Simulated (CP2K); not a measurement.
The system is SiO2.

```
Si O
1.0
     6.93329    0.00000    0.00000
    -5.16163    4.62905    0.00000
    -2.36633   -1.74790    6.27821
Si O
4 8
Direct
  0.14340 0.89817 0.04157
  0.85660 0.10183 0.95843
  0.14340 0.60183 0.74523
  0.85660 0.39817 0.25477
  0.90569 0.90569 0.00000
  0.90569 0.40569 0.50000
  0.03390 0.70843 0.82547
  0.88296 0.20843 0.17453
  0.12464 0.73590 0.23008
  0.50582 0.89456 0.76992
  0.12464 0.39456 0.88874
  0.50582 0.23590 0.11126
```

Base run:

| Quantity | Value |
| --- | --- |
| Program | CP2K 2026.2 |
| Functional | PBE |
| Potentials or basis | POTENTIAL_UZH Si GTH-PBE-q4, O GTH-PBE-q6; DZVP-MOLOPT-PBE-GTH basis |
| Density cutoff | 11565 eV |
| k mesh | 5 × 5 × 5 |
| Occupations | fermi-dirac, width 0.05 eV |
| Spin | no spin polarisation |

Its results: band gap on the k mesh 6.51 eV, indirect (least direct gap 6.77 eV); pressure 3.0 GPa.

Question: The run is repeated on the same cell with these changes: functional from PBE to BEEF-vdW. What comes out?

Answer: Band gap on the k mesh 6.52 eV, indirect (least direct gap 6.72 eV); pressure 1.0 GPa.

Caveats: an odd mesh through Γ misses points on the zone boundary, where band edges often lie; the basis of atomic orbitals isn't converged, which shifts pressures, moduli and gaps; the potentials were made for another functional, which shifts forces and pressure (some runs).

Wall times with 12 atoms in the input: PBE single point, 78 s; BEEF-vdW single point, 99 s. They ran on 2 MPI ranks of Arm Neoverse V1. Launch command: `OMP_NUM_THREADS=1 mpirun -n 2 cp2k.psmp -i sio2_scf.inp -o sio2_scf.out`. Each time covers all that its run computed. The hosts were shared with other jobs.
